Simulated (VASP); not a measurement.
Na2PdC2 in VASP 6.6.1, single-point calculation

INCAR

```
EDIFF = 1E-7
ISIF = 2
NSW = 0
LREAL = .FALSE.
NELM = 120
ISMEAR = -1
LCHARG = .FALSE.
NBANDS = 24
SIGMA = 0.02
IBRION = -1
ENCUT = 520
LWAVE = .FALSE.
ALGO = Conjugate
PREC = Accurate
NELMDL = -12
LASPH = .TRUE.
GGA = PE
```

KPOINTS

```
KPOINTS created by Atomic Simulation Environment
0
Gamma
6 6 6
0 0 0
```

POSCAR

```
Na Pd C
 1.0000000000000000
     4.5259146430011672    0.0000000000000000    0.0000000000000000
    -2.2629573215005836    3.9195570561989892    0.0000000000000000
     0.0000000000000000    0.0000000000000000    5.2442210497000001
 Na  Pd  C
   2   1   2
Cartesian
 -0.0000000000000003  2.6130380374659934  3.7778733769459256
  2.2629573215005836  1.3065190187329965  1.4663476727540745
 -0.0000000000000000  0.0000000000000000 -0.0000000000000000
  0.0000000000000000 -0.0000000000000000  3.2519103680118584
 -0.0000000000000000 -0.0000000000000000  1.9923106816881417
```

The recommended PBE PAW datasets give the neutral cell 32 valence electrons.

Command

```
mpirun -np 1 vasp_std
```

Q: How does this run end, and what does it give?

A: It converged. Results: gap between bands v and c on the k mesh 0.84 eV; least direct gap on the k mesh 0.90 eV; pressure 0.6 GPa; largest force 0.66 eV/Å. Band v is the last that the valence electrons fill when counted band by band, and c is the next.

OSZICAR

```
N       E                     dE             d eps       ncg     rms           ort
DAV:   1     0.273150861204E+03    0.27315E+03   -0.16253E+04   816   0.150E+03
DAV:   2    -0.737967680537E+01   -0.28053E+03   -0.26077E+03   816   0.383E+02
DAV:   3    -0.292779268085E+02   -0.21898E+02   -0.21368E+02   816   0.108E+02
DAV:   4    -0.299624087794E+02   -0.68448E+00   -0.68346E+00   816   0.203E+01
DAV:   5    -0.299824107086E+02   -0.20002E-01   -0.19999E-01   816   0.318E+00
DAV:   6    -0.299833202025E+02   -0.90949E-03   -0.90949E-03   816   0.629E-01
DAV:   7    -0.299833494494E+02   -0.29247E-04   -0.29247E-04   816   0.960E-02
DAV:   8    -0.299833502419E+02   -0.79248E-06   -0.79255E-06   816   0.133E-02
DAV:   9    -0.299833502714E+02   -0.29459E-07   -0.29331E-07   816   0.209E-03
DAV:  10    -0.299833502721E+02   -0.71941E-09   -0.63969E-09   816   0.609E-04
...
CGA:  22    -0.261737957826E+02   -0.46601E-04   -0.46851E-04   816   0.443E-04  -0.672E-05
CGA:  23    -0.261738069923E+02   -0.11210E-04   -0.11126E-04   816   0.899E-05   0.355E-05
CGA:  24    -0.261738100568E+02   -0.30646E-05   -0.29872E-05   816   0.248E-05   0.115E-05
SDA:  25    -0.261738109210E+02   -0.86412E-06   -0.94574E-06   816   0.156E-05  -0.894E-06
SDA:  26    -0.261738110697E+02   -0.14877E-06   -0.21033E-06   816   0.310E-06   0.508E-06
SDA:  27    -0.261738111612E+02   -0.91513E-07   -0.86745E-07   816   0.111E-06   0.131E-06
CGA:  28    -0.261738112928E+02   -0.13158E-06   -0.13104E-06   816   0.209E-06  -0.248E-07
 trl  29    -0.261738112928E+02    0.13642E-10   -0.31171E-07   816   0.163E-06   0.163E-06
SDA:  30    -0.261738112928E+02   -0.40927E-11   -0.31171E-07   816   0.203E-06   0.163E-06
   1 F= -.26173811E+02 E0= -.26173811E+02  d E =-.341216E-10
```

On sound settings PBE gives a gap of 0.84 eV on its mesh and a pressure of 0.6 GPa for the intended cell.

Run time: the VASP run behind this (5 atoms in its input) took 1.8 min of wall time on one MPI rank of Intel Xeon Platinum 8488C. The host was shared with other jobs.
